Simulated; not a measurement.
# AgI: response to strain

AgI is deformed so: zz strain of -3 %. What stress and forces result, by LAPW, PAW and all-electron datasets made for the crystal?

Method: DFT PBE, scalar-relativistic.

### Step 1. The system as given

The structure is hexagonal, space group P6_3mc (No. 186). The conventional cell has a = 4.580 Å, b = 4.580 Å, c = 7.510 Å, α = 90.00°, β = 90.00°, γ = 120.00°. Around Ag (site symmetry 3m) lie 4 I at 2.81 to 2.82 Å. I (site symmetry 3m) has 4 Ag at 2.81 to 2.82 Å as nearest neighbours.

Coordinates:

```xyz
4
Lattice="4.5800 0.0000 0.0000 -2.2900 3.9664 0.0000 0.0000 0.0000 7.5100" Properties=species:S:1:pos:R:3 pbc="T T T"
Ag    0.0000    2.6443    0.0000
Ag    2.2900    1.3221    3.7550
I     0.0000    2.6443    2.8163
I     2.2900    1.3221    6.5713
```

Atoms are numbered in the order of the input: Ag1, Ag2, I3, I4.

### Step 2. The deformed structure

Space group P6_3mc before, P6_3mc after.

### Step 3. Full-potential LAPW

File input.yaml:

```yaml
crystal:
  lattice:
    - [4.5800015808, 0.0, 0.0]
    - [-2.2900007904, 3.9663977183, 0.0]
    - [0.0, 0.0, 7.2847]
  atoms:
    - { symbol: Ag, position: [0.3333333333, 0.6666666667, 0.0] }
    - { symbol: Ag, position: [0.6666666667, 0.3333333333, 0.5] }
    - { symbol: I, position: [0.3333333333, 0.6666666667, 0.375] }
    - { symbol: I, position: [0.6666666667, 0.3333333333, 0.875] }
kpoints:
  mp_grid: { grid: [8, 8, 4] }
  band_path:
    path:
      - [0.0, 0.0, 0.0]
      - [0.5, 0.0, 0.0]
      - [0.3333333333, 0.3333333333, 0.0]
      - [0.0, 0.0, 0.0]
      - [0.0, 0.0, 0.5]
      - [0.5, 0.0, 0.5]
      - [0.3333333333, 0.3333333333, 0.5]
      - [0.0, 0.0, 0.5]
      - [0.5, 0.0, 0.5]
    npoints: 5
scf:
  occupations: { method: fermi_dirac, width: 0.01 }
hamiltonian:
  xc: pbe
  pseudopotentials: { kind: all_electron, lapw: { basis_error: 0.0005 } }
output:
  forces: true
  stress: true
  eigenvalues: true
```

The run is started by

```sh
dft run input.yaml --threads 1 --pin off --max-ram 4096MiB --backend cpu --events-out ev --progress --plain --runs-dir out
```

The program printed:

```text
LAPW: plane waves up to 8.692 Å⁻¹, error target 5.0e-4 eV per atom; small_component_spin mean_spin; Ag in spheres of 1.377 Å, 29 of its electrons in bands, Dirac shells []; I in spheres of 1.355 Å, 25 of its electrons in bands, Dirac shells []
Engine: dft
Pseudopotentials: kind: all_electron
Pseudopotential: Ag, LAPW, valence charge 29, Koelling and Harmon's equation, gaussian nucleus
Pseudopotential: I, LAPW, valence charge 25, Koelling and Harmon's equation, gaussian nucleus
Functional definition: PBE
  parameter kappa = 0.804
  parameter beta = 0.06672455060314922
  exchange = pbe_x(kappa = kappa, mu = beta*pi^2/3)
  correlation = pbe_c(beta = beta)
Crystal: 4 atoms, lattice volume = 132.335 Å³
Basis set: ecut = 287.8674726237281 eV, 1461 PW (Γ), exchange–correlation at level 2
Bands: 65, of which v1, the nominal top of the filled ones, is band 54 counted from 1 (53 counted from 0)
Symmetry: 12 space group operations
Space group: P63mc (ITA 186), of the structure as read, at distance tolerance 5.1e-5 Å
k-points: 30 of 256 (time reversal used)
Non-local potential: Ag, projectors of the file, none
Non-local potential: I, projectors of the file, none
Initial density: superposition of atomic densities (chi_scale 0.1, normalization cell, long waves kept (reshape's long-wave potential 0.00 eV rms))
Initial wavefunctions: plane waves of lowest kinetic energy (no species holds an atomic orbital)
Functional: x = pbe(κ = 0.804, μ = 0.2195149727645171), c = pbe(β = 0.06672455060314922)
iter 1 solved again at ethr=2.56e-4 eV; its pass at ethr=1.00e-1 eV (dr2=2.76e-1 eV) is discarded
SCF iter   1: F=—  HF=-676597.507569 eV  |F-HF|=—  |Δ(HF+E_count)|=         —  Δρ=1.19e-2  dr2=2.80e-1  ethr=2.56e-4  ⟨swp⟩=3.0  Hψ=12265  notcnv=0
preconditioner: auto → Resta (q_TF=auto, 2.637 Å⁻¹)  ε∞=4.4  [insulator: Δε(μ)=1.242 eV  Ē_g=10.541 eV  σ=0.010 eV  W_gap=1.00  n_scr=36 (ndim 8)  ℏωp=19.4 eV  f_vac=0.290  D(μ)=0.00/eV (n_scr^D=0)  ε∞_Penn≈4.4]
SCF iter   2: F=—  HF=-676597.354544 eV  |F-HF|=—  |Δ(HF+E_count)|=   1.53e-1  Δρ=5.32e-3  dr2=5.13e-2  ethr=2.56e-4  ⟨swp⟩=3.0  Hψ=6020  notcnv=0
SCF iter   3: F=—  HF=-676597.324563 eV  |F-HF|=—  |Δ(HF+E_count)|=   3.00e-2  Δρ=4.44e-3  dr2=3.80e-2  ethr=4.75e-5  ⟨swp⟩=2.0  Hψ=5910  notcnv=0
SCF iter   4: F=—  HF=-676597.321867 eV  |F-HF|=—  |Δ(HF+E_count)|=         —  Δρ=1.48e-3  dr2=4.97e-3  ethr=3.52e-5  ⟨swp⟩=2.0  Hψ=5907  notcnv=0
the basis was enlarged: its passes take 163.3 KiB over the memory plan, 1 of 1 planned eigensolver slots
iter 5 solved again at ethr=2.42e-7 eV; its pass at ethr=4.61e-6 eV (dr2=2.62e-4 eV) is discarded
SCF iter   5: F=—  HF=-676597.322938 eV  |F-HF|=—  |Δ(HF+E_count)|=   1.07e-3  Δρ=2.76e-4  dr2=2.61e-4  ethr=2.42e-7  ⟨swp⟩=2.0  Hψ=9884  notcnv=0
SCF iter   6: F=—  HF=-676597.323241 eV  |F-HF|=—  |Δ(HF+E_count)|=   3.03e-4  Δρ=1.18e-4  dr2=3.77e-5  ethr=2.42e-7  ⟨swp⟩=3.0  Hψ=6119  notcnv=0
SCF iter   7: F=—  HF=-676597.323348 eV  |F-HF|=—  |Δ(HF+E_count)|=   1.07e-4  Δρ=3.89e-5  dr2=4.75e-6  ethr=3.49e-8  ⟨swp⟩=3.0  Hψ=6227  notcnv=0
SCF iter   8: F=—  HF=-676597.323357 eV  |F-HF|=—  |Δ(HF+E_count)|=   8.92e-6  Δρ=1.39e-5  dr2=4.37e-7  ethr=4.40e-9  ⟨swp⟩=3.0  Hψ=6074  notcnv=0
SCF iter   9: F=-676597.323358 eV  HF=-676597.323358 eV  |F-HF|=8.96e-8  |Δ(HF+E_count)|=   8.71e-7  Δρ=4.97e-6  dr2=4.78e-8  ethr=4.05e-10  ⟨swp⟩=3.0  Hψ=5965  notcnv=0
SCF 1 converged in 9 iterations: F = -676597.323358 eV  dr2 = 4.78e-8
NSCF: frozen V_eff on 41 k-points
SCF converged after 9 iterations
Free energy (F): -676597.323358 eV
Harris-Foulkes:  -676597.323358 eV  (|F-HF|=8.96e-8)
Internal energy: -676597.323358 eV  (E = F + TS)
E sigma→0 (E₀):  -676597.323358 eV
Fermi energy:    9.359802 eV
--- Per-component energies (eV) ---
  E_band       = -10367.434325
  E_kinetic    = 712390.447827
  E_xc         = -18016.109552
  E_electrostatic = -1370971.661633  (all electrons and nuclei)
  E_smearing   = -0.000000  (= −TS)
  E_closure    = 0.000000  (closes the sum)
  E_atoms      = -676587.926139  (free atoms, spherical and without spin; not in F)
  Σ components = -676597.323358   (vs F -676597.323358, Δ=0.00e0)
  Basis errors (estimates in eV, not in F): energy 2.2e-4 per atom: plane waves 2.1e-4 (1.2e-4 summed), levels above the bands 0.0e0, relativity 2.7e-8, radial functions 1.7e-5, core shells 1.9e-8; eigenvalues (radial functions only) 4.4e-7; not estimated: angular momenta, meshes, grids; target (lapw.basis_error) 5.0e-4; muffin-tin radii Ag 1.377 Å, I 1.355 Å
--- Forces (eV/Å), atoms counted from 1 ---
  atom   1  Ag     0.00000000     0.00000000    -0.18599342
  atom   2  Ag     0.00000000    -0.00000000    -0.18599342
  atom   3  I     -0.00000000     0.00000000     0.18599280
  atom   4  I      0.00000000    -0.00000000     0.18599280
  max |Σ_I F_I| component: 1.25e-6 eV/Å
--- Stress (GPa, compression-positive) ---
        2.658603      -0.000000       0.000000
       -0.000000       2.658603      -0.000000
        0.000000       0.000000       4.545552
  P = ⅓ Tr σ = 3.2876 GPa (32.876 kbar)
--- Band table (eV; the first three rows and the last of 30) ---
  k-point 0: bands = ["-345.2352", "-345.2352", "-345.2352", "-345.2352", "-345.2328", "-345.2328", "-345.2328", "-345.2328", "-345.2310", "-345.2310", "-166.4767", "-166.4767", "-113.4696", "-113.4696", "-113.4683", "-113.4683", "-113.4683", "-113.4683", "-82.0321", "-82.0321", "-45.5518", "-45.5516", "-45.5436", "-45.5436", "-45.5436", "-45.5436", "-36.2662", "-36.2658", "-36.2632", "-36.2632", "-36.2632", "-36.2632", "-36.2598", "-36.2598", "-36.2597", "-36.2597", "-4.3337", "-3.9846", "4.2405", "4.2825", "4.2825", "4.2910", "4.4427", "4.4427", "5.3941", "5.3941", "5.5018", "5.5018", "5.6141", "7.8299", "7.8299", "8.6459", "8.6519", "8.6519", "10.0583", "11.1830", "14.2900", "14.2900", "14.7840", "15.2931", "15.2931", "16.3038", "17.2861", "17.2861", "17.3745"]
  k-point 1: bands = ["-345.2352", "-345.2352", "-345.2352", "-345.2352", "-345.2328", "-345.2328", "-345.2328", "-345.2328", "-345.2310", "-345.2310", "-166.4767", "-166.4767", "-113.4696", "-113.4696", "-113.4683", "-113.4683", "-113.4683", "-113.4683", "-82.0321", "-82.0321", "-45.5517", "-45.5516", "-45.5436", "-45.5436", "-45.5436", "-45.5436", "-36.2661", "-36.2659", "-36.2632", "-36.2632", "-36.2632", "-36.2632", "-36.2598", "-36.2598", "-36.2597", "-36.2597", "-4.2847", "-4.0379", "4.1872", "4.1928", "4.2992", "4.2992", "4.4113", "4.4113", "5.4155", "5.4155", "5.4930", "5.4930", "6.0420", "7.9433", "7.9433", "7.9677", "8.5237", "8.5237", "10.7491", "11.2619", "14.3225", "14.3559", "14.3559", "15.0333", "15.0333", "15.5542", "17.4081", "17.7215", "17.7215"]
  k-point 2: bands = ["-345.2352", "-345.2352", "-345.2352", "-345.2352", "-345.2328", "-345.2328", "-345.2328", "-345.2328", "-345.2310", "-345.2310", "-166.4767", "-166.4767", "-113.4696", "-113.4696", "-113.4683", "-113.4683", "-113.4683", "-113.4683", "-82.0321", "-82.0321", "-45.5517", "-45.5517", "-45.5436", "-45.5436", "-45.5436", "-45.5436", "-36.2660", "-36.2660", "-36.2632", "-36.2632", "-36.2632", "-36.2632", "-36.2597", "-36.2597", "-36.2597", "-36.2597", "-4.1635", "-4.1635", "4.1300", "4.1300", "4.3481", "4.3481", "4.3481", "4.3481", "5.4604", "5.4604", "5.4604", "5.4604", "6.9501", "6.9501", "8.2262", "8.2262", "8.2262", "8.2262", "11.3289", "11.3289", "14.4098", "14.4098", "14.6112", "14.6112", "14.6112", "14.6112", "17.8849", "17.8849", "18.8505"]
  k-point 29: bands = ["-345.2352", "-345.2352", "-345.2352", "-345.2352", "-345.2328", "-345.2328", "-345.2328", "-345.2328", "-345.2310", "-345.2310", "-166.4767", "-166.4767", "-113.4696", "-113.4696", "-113.4683", "-113.4683", "-113.4683", "-113.4683", "-82.0321", "-82.0321", "-45.5516", "-45.5516", "-45.5437", "-45.5437", "-45.5437", "-45.5437", "-36.2659", "-36.2659", "-36.2634", "-36.2634", "-36.2632", "-36.2632", "-36.2597", "-36.2597", "-36.2597", "-36.2597", "-3.9387", "-3.9387", "4.1566", "4.1566", "4.4717", "4.4717", "4.6717", "4.6717", "5.4184", "5.4184", "5.6563", "5.6563", "5.7858", "5.7858", "6.6910", "6.6910", "7.5338", "7.5338", "12.6416", "12.6416", "14.1662", "14.1662", "14.7054", "14.7054", "16.5277", "16.5277", "17.5971", "17.5971", "19.7452"]
```

Run time: 3.4 min. Hardware: 1 thread of Arm Neoverse V1, shared host; peak memory 0.62 GiB.

In short: pressure 3.29 GPa; gap 1.41 eV, direct at Γ; largest force 0.186 eV/Å.

### Step 4. PAW on the default files

File input.yaml:

```yaml
crystal:
  lattice:
    - [4.5800015808, 0.0, 0.0]
    - [-2.2900007904, 3.9663977183, 0.0]
    - [0.0, 0.0, 7.2847]
  atoms:
    - { symbol: Ag, position: [0.3333333333, 0.6666666667, 0.0] }
    - { symbol: Ag, position: [0.6666666667, 0.3333333333, 0.5] }
    - { symbol: I, position: [0.3333333333, 0.6666666667, 0.375] }
    - { symbol: I, position: [0.6666666667, 0.3333333333, 0.875] }
kpoints:
  mp_grid: { grid: [8, 8, 4] }
scf:
  occupations: { method: fermi_dirac, width: 0.01 }
hamiltonian:
  xc: pbe
  pseudopotentials: { kind: paw }
output:
  forces: true
  stress: true
  eigenvalues: true
  efg: { contact_densities: true }
  write_density: true
  write_potential: true
  elf: true
  volumetric_format: npy
```

The run is started by

```sh
dft run input.yaml --threads 1 --pin off --max-ram 4096MiB --backend cpu --events-out ev --progress --plain --runs-dir out
```

The program printed:

```text
Ag, I: output.efg is read without spin–orbit coupling, which moves field gradients at and beside such atoms by some per cent and up to a factor of two; PAW files take it under magnetization.noncollinear and magnetization.spin_orbit
[... 1 set-up line as earlier in the session ...]
Pseudopotentials: kind: paw
Pseudopotential: Ag, paw, valence charge 19, recommended cutoff 420 eV (normal)
Pseudopotential: I, paw, valence charge 17, recommended cutoff 420 eV (normal)
[... 5 set-up lines as earlier in the session ...]
Crystal: 4 atoms, lattice volume = 132.335 Å³
Basis set: ecut = 420 eV, 2611 PW (Γ), exchange–correlation on 64×64×100 points (8 copies of the dense FFT grid, shifted against one another)
Bands: 44, of which v1, the nominal top of the filled ones, is band 36 counted from 1 (35 counted from 0)
[... 2 set-up lines as earlier in the session ...]
k-points: 30 of 256 (time reversal used)
Non-local potential: Ag, projectors of the file, l = 0: 3, l = 1: 2, l = 2: 2, l = 3: 1
Non-local potential: I, projectors of the file, l = 0: 2, l = 1: 2, l = 2: 2, l = 3: 2
PAW form: soft (Blöchl's): semilocal exchange-correlation on the pseudo side does not see the compensation charge
PAW one-centre angular grid: Ag, 590 points (default); XC on 64 Gauss nodes
PAW one-centre angular grid: I, 590 points (default); XC on 64 Gauss nodes
Initial density: superposition of atomic densities (neutral atoms: chi_scale 0, normalization atom), corrected by the library's trained network
Initial wavefunctions: pseudopotential atomic-orbital guess
[... 1 set-up line as earlier in the session ...]
SCF iter   1: F=—  HF=-30207.875471 eV  |F-HF|=—  |Δ(HF+E_count)|=         —  Δρ=9.67e-4  dr2=2.04e-3  ethr=1.77e-3  ⟨swp⟩=8.1  Hψ=5824  notcnv=0
preconditioner: auto → Resta (q_TF=auto, 2.465 Å⁻¹)  ε∞=4.9  [insulator: Δε(μ)=1.403 eV  Ē_g=9.800 eV  σ=0.010 eV  W_gap=1.00  n_scr=34 (ndim 8)  ℏωp=19.4 eV  f_vac=0.207  D(μ)=0.00/eV (n_scr^D=0)  ε∞_Penn≈4.9]
SCF iter   2: F=—  HF=-30207.876271 eV  |F-HF|=—  |Δ(HF+E_count)|=   8.00e-4  Δρ=6.28e-4  dr2=7.95e-4  ethr=2.84e-6  ⟨swp⟩=3.1  Hψ=2729  notcnv=0  defer=86
SCF iter   3: F=—  HF=-30207.876273 eV  |F-HF|=—  |Δ(HF+E_count)|=   2.80e-6  Δρ=2.61e-4  dr2=1.36e-4  ethr=1.10e-6  ⟨swp⟩=2.0  Hψ=1902  notcnv=0  defer=86
SCF iter   4: F=—  HF=-30207.876327 eV  |F-HF|=—  |Δ(HF+E_count)|=   5.38e-5  Δρ=9.20e-5  dr2=1.21e-5  ethr=1.88e-7  ⟨swp⟩=2.0  Hψ=1925  notcnv=0  defer=86
SCF iter   5: F=—  HF=-30207.876362 eV  |F-HF|=—  |Δ(HF+E_count)|=   3.48e-5  Δρ=3.69e-5  dr2=2.94e-6  ethr=1.67e-8  ⟨swp⟩=2.0  Hψ=1719  notcnv=0  defer=86
SCF iter   6: F=—  HF=-30207.876368 eV  |F-HF|=—  |Δ(HF+E_count)|=   6.05e-6  Δρ=9.89e-6  dr2=1.76e-7  ethr=4.08e-9  ⟨swp⟩=2.0  Hψ=1774  notcnv=0  defer=86
SCF iter   7: F=-30207.876368 eV  HF=-30207.876368 eV  |F-HF|=2.64e-8  |Δ(HF+E_count)|=   2.78e-7  Δρ=5.21e-6  dr2=4.44e-8  ethr=1.39e-10  ⟨swp⟩=15.3  Hψ=9842  notcnv=0
SCF 1 converged in 7 iterations: F = -30207.876368 eV  dr2 = 4.44e-8
SCF converged after 7 iterations
Free energy (F): -30207.876368 eV
Harris-Foulkes:  -30207.876368 eV  (|F-HF|=2.64e-8)
Internal energy: -30207.876368 eV  (E = F + TS)
E sigma→0 (E₀):  -30207.876368 eV
Fermi energy:    8.010190 eV
--- Per-component energies (eV) ---
  E_band       = -1532.301636
  E_kinetic    = 1435.430766
  E_local      = -10898.516626  (includes V_loc(G=0)·N_el)
  E_nonlocal   = -16.325278
  E_hartree    = 5168.064595
  E_xc         = -624.038831
  E_vxc        = -724.533537  (∫ρ·V_xc dr)
  E_paw        = -17441.977629  (= ΣΔE_a)
  E_vpaw       = -1664.504960  (= ΣTr[D̂ρ^β])
  E_aug_tail   = 0.000609  (compensation charges beyond the density's cutoff)
  E_ewald      = -7830.513974
  E_smearing   = -0.000000  (= −TS)
  E_closure    = 0.000000  (closes the sum)
  Σ components = -30207.876368   (vs F -30207.876368, Δ=0.00e0)
--- Forces (eV/Å), atoms counted from 1 ---
  atom   1  Ag    -0.00000000    -0.00000000    -0.18542950
  atom   2  Ag     0.00000000     0.00000000    -0.18542950
  atom   3  I     -0.00000000    -0.00000000     0.18547829
  atom   4  I      0.00000000     0.00000000     0.18547829
  max |Σ_I F_I| component: 9.76e-5 eV/Å
--- Stress (GPa, compression-positive) ---
        2.646015       0.000000       0.000000
        0.000000       2.646015       0.000000
        0.000000      -0.000000       4.530273
  P = ⅓ Tr σ = 3.2741 GPa (32.741 kbar)
--- PAW observables at the nuclei: V_zz in 10²¹ V/m², potentials from the cell's mean, atoms counted from 1 ---
  atom   1  Ag V_zz =    -1.117350   η = 0.0000   by run symmetry: allowed
            electrostatic potential = -7474.318156 V   contact ρ = 948379.530329 e/Å³
  atom   2  Ag V_zz =    -1.117350   η = 0.0000   by run symmetry: allowed
            electrostatic potential = -7474.318156 V   contact ρ = 948379.530329 e/Å³
  atom   3  I  V_zz =    -0.264291   η = 0.0000   by run symmetry: allowed
            electrostatic potential = -8887.956334 V   contact ρ = 1603923.704520 e/Å³
  atom   4  I  V_zz =    -0.264291   η = 0.0000   by run symmetry: allowed
            electrostatic potential = -8887.956334 V   contact ρ = 1603923.704520 e/Å³
--- Band table (eV; the first three rows and the last of 30) ---
  k-point 0: bands = ["-83.3755", "-83.3755", "-46.8982", "-46.8981", "-46.8896", "-46.8896", "-46.8896", "-46.8896", "-37.6145", "-37.6141", "-37.6114", "-37.6114", "-37.6113", "-37.6113", "-37.6081", "-37.6081", "-37.6079", "-37.6079", "-5.6822", "-5.3331", "2.8907", "2.9330", "2.9330", "2.9404", "3.0932", "3.0932", "4.0453", "4.0453", "4.1530", "4.1530", "4.2650", "6.4803", "6.4803", "7.2964", "7.3025", "7.3025", "8.7086", "9.8325", "12.9387", "12.9387", "13.4331", "13.9424", "13.9424", "14.9544"]
  k-point 1: bands = ["-83.3755", "-83.3755", "-46.8982", "-46.8981", "-46.8896", "-46.8896", "-46.8896", "-46.8896", "-37.6144", "-37.6141", "-37.6114", "-37.6114", "-37.6113", "-37.6113", "-37.6080", "-37.6080", "-37.6079", "-37.6079", "-5.6332", "-5.3865", "2.8369", "2.8430", "2.9497", "2.9497", "3.0618", "3.0618", "4.0668", "4.0668", "4.1442", "4.1442", "4.6928", "6.5937", "6.5937", "6.6182", "7.1742", "7.1742", "9.3993", "9.9114", "12.9719", "13.0048", "13.0048", "13.6826", "13.6826", "14.2046"]
  k-point 2: bands = ["-83.3755", "-83.3755", "-46.8982", "-46.8982", "-46.8896", "-46.8896", "-46.8896", "-46.8896", "-37.6143", "-37.6143", "-37.6113", "-37.6113", "-37.6113", "-37.6113", "-37.6080", "-37.6080", "-37.6080", "-37.6080", "-5.5120", "-5.5120", "2.7800", "2.7800", "2.9986", "2.9986", "2.9986", "2.9986", "4.1116", "4.1116", "4.1116", "4.1116", "5.6006", "5.6006", "6.8766", "6.8766", "6.8766", "6.8766", "9.9786", "9.9786", "13.0598", "13.0598", "13.2604", "13.2604", "13.2604", "13.2604"]
  k-point 29: bands = ["-83.3755", "-83.3755", "-46.8981", "-46.8981", "-46.8897", "-46.8897", "-46.8897", "-46.8897", "-37.6142", "-37.6142", "-37.6116", "-37.6116", "-37.6114", "-37.6114", "-37.6080", "-37.6080", "-37.6079", "-37.6079", "-5.2873", "-5.2873", "2.8065", "2.8065", "3.1220", "3.1220", "3.3219", "3.3219", "4.0697", "4.0697", "4.3073", "4.3073", "4.4371", "4.4371", "5.3412", "5.3412", "6.1841", "6.1841", "11.2914", "11.2914", "12.8161", "12.8161", "13.3555", "13.3555", "15.1777", "15.1777"]
```

Run time: 26 s. Hardware: 1 thread of Arm Neoverse V1, shared host; peak memory 0.46 GiB.

This run gives: pressure 3.27 GPa; gap on the k mesh 1.41 eV; largest force 0.185 eV/Å; Vzz Ag1 -1.12 (η = 0.00), I3 -0.26 (η = 0.00) (10²¹ V/m²).

Density in a lattice plane of the grid's cell (edges 4.58 and 7.28 Å, at 0.333 of the third edge), which holds Ag and I.

Ten even steps from ' ' (0.01 e/Å³) to '@' (18.74 e/Å³):
```
                    ::::..      
                  --##%%==..    
                  --##%%==..    
                  ..::::..      
                                
                                
                                
                    ....        
                  --++**==..    
                ..==@@@@**::    
                  --++**==..    
                    ....        
                                
                                
                                
                                
                                
                                
                                
                                
```
Columns run along the first of these edges and rows up along the second, over one cell in 16 and 20 even steps from the bottom left corner. Atoms in the plane (fractional): Ag at (0.67, 0.50), I at (0.67, 0.88).

ELF in the same plane.

Ten even steps from '0' (0.01) to '9' (0.82):
```
3111125876556787
4211137874233678
5210147874233678
5200147876546788
3100025787777886
1000002456666542
0000001111121111
1000001224554321
1122211246887531
2355421257998631
3677642246887521
4788763124554312
6788864112222113
5777763111111113
3556542100000001
1222210000000000
0111100000000000
1111111124554311
1122112468888752
2112113788777884
```
Columns run along the first of these edges and rows up along the second, over one cell in 16 and 20 even steps from the bottom left corner. Atoms in the plane (fractional): Ag at (0.67, 0.50), I at (0.67, 0.88).

Both are smooth fields of the valence electrons: close to the nuclei they are not physical.

The highest ELF values outside the cores: 0.71 beside I, off the lines to its neighbours, 1.3 Å from I.

[end of part 1 of 2]
